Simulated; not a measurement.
Runs of the program on TiS2. The structure is trigonal, space group P-3m1 (No. 164). The conventional cell has a = 3.412 Å, b = 3.412 Å, c = 5.695 Å, α = 90.00°, β = 90.00°, γ = 120.00°. Around Ti (site symmetry -3m) lie 6 S at 2.43 Å. S (site symmetry 3m) has 3 Ti at 2.43 Å as nearest neighbours.

| task | level | potentials or basis | spin | U | cell | k mesh | cutoff (eV) | smearing | start of the occupations | double counting | hubbard projectors | scf algorithm | search for lower states | basis error allowed | other keys | mesh quality | gap on the mesh (eV) | pressure (GPa) | moment (μB) | largest force (eV/Å) |
| --- | --- | --- | --- | --- | --- | --- | --- | --- | --- | --- | --- | --- | --- | --- | --- | --- | --- | --- | --- | --- |
| single point | PBE | all-electron LAPW, scalar-relativistic | off | - | as given | 5 × 5 × 3 | 219 | fermi-dirac 0.03 eV | - | - | - | - | - | 0.003 eV/atom | - | coarse | none | 0.6 | - | 0.12 |
| single point | LDA+U | all-electron LAPW, relativistic spinors | SOC, no magnetisation | Ti d U = 3.5 eV | atoms moved at random | 7 × 7 × 4 | 275 | methfessel-paxton 0.01 eV | auto | fll | ortho-atomic | direct_min | - | 0.0005 eV/atom | scf.algorithm = direct_min | not flagged | 0.22 | -4.0 | - | 0.66 |
| single point | PBEsol | all-electron LAPW, scalar-relativistic | collinear, random start, moments held on the sites | - | as given | 9 × 9 × 5 | 608 | methfessel-paxton 0.15 eV | - | - | - | - | off | 0.001 eV/atom | hamiltonian.pseudopotentials.lapw.muffin_tin_radii = 0.851 | not flagged | none | - | 0.08 | 0.15 |
| band structure | PBEsol+U | all-electron LAPW, inner shells corrected to Dirac's equation | off | Ti d U = 4.5 eV | as given | 9 × 9 × 5 | 271 | fermi-dirac 0.05 eV | auto | amf | ortho-atomic | - | - | 0.0005 eV/atom | - | not flagged | (b) | -2.2 | - | 0.32 |
| band structure | PBE-LYP | all-electron LAPW, scalar-relativistic | off | - | cell strained at random | 9 × 9 × 5 | 229 | fermi-dirac 0.01 eV | - | - | - | - | - | 0.003 eV/atom | hamiltonian.pseudopotentials.lapw.basis_error = 0.003 | not flagged | - | 5.5 | - | 0.49 |
| single point | PBE | all-electron LAPW, scalar-relativistic | off | - | as given | 4 × 4 × 2 | 230 | fermi-dirac 0.03 eV | - | - | - | - | - | 0.002 eV/atom | - | coarse | none | 0.6 | - | (a) |
| relaxation of cell and atoms | PBEsol+D3(BJ) | all-electron LAPW, relativistic spinors | non-collinear, program default start, SOC | - | relaxed from: volume scaled by 0.8 | 7 × 7 × 4 | - | fermi-dirac 0.05 eV | - | - | - | - | - | 0.001 eV/atom | - | not flagged | - | 0.0 | 0.00 | - |
| elastic constants | LDA | all-electron LAPW, non-relativistic | collinear, ferromagnetic start | - | as given | - | 260 | gaussian 0.15 eV | - | - | - | - | - | 0.001 eV/atom | - | not flagged | none | -4.0 | 0.00 | - |

Fill in the values left out.

(a) 0.05; (b) 0.24.

Caveats: some runs use coarse meshes; U is the effective U less J, on atomic orbitals that reach past the spheres (some runs); an odd mesh through Γ misses points on the zone boundary, where band edges often lie (some runs); the SCF stop doesn't bound the stress (some runs); each atom's moment is held at its typed value, so this isn't a free magnetic state (some runs); the k mesh is thin for a metal, which can move the energy by tens of meV per atom (some runs); a metal's response needs a denser mesh (some runs); the cell is more than 3 GPa from zero pressure, which shifts response properties (some runs).

A gap of «none» marks a metal or a gap under the smearing width.

The runs don't all hold the same shells in valence.

Wall time of the runs with 3 atoms in the input: PBE single point (2 runs), 1.3 to 1.9 s each; PBEsol+U band structure, 14 s; PBE-LYP band structure, 14 s; PBEsol single point, 63 s; PBEsol+D3(BJ) cell relaxation with spin-orbit coupling, 2.9 min; LDA elastic-constant run, 5.5 min; LDA+U single point with spin-orbit coupling, 6.5 min. They ran on 2 threads of various Arm Neoverse and Intel Xeon processors. Launch command: `dft run input.yaml --threads 2 --pin off --max-ram 6144MiB --backend cpu --events-out ev --progress --plain --runs-dir out`. The times give a sense of scale, and aren't a controlled comparison. The hosts were shared with other jobs. The program was a development build.
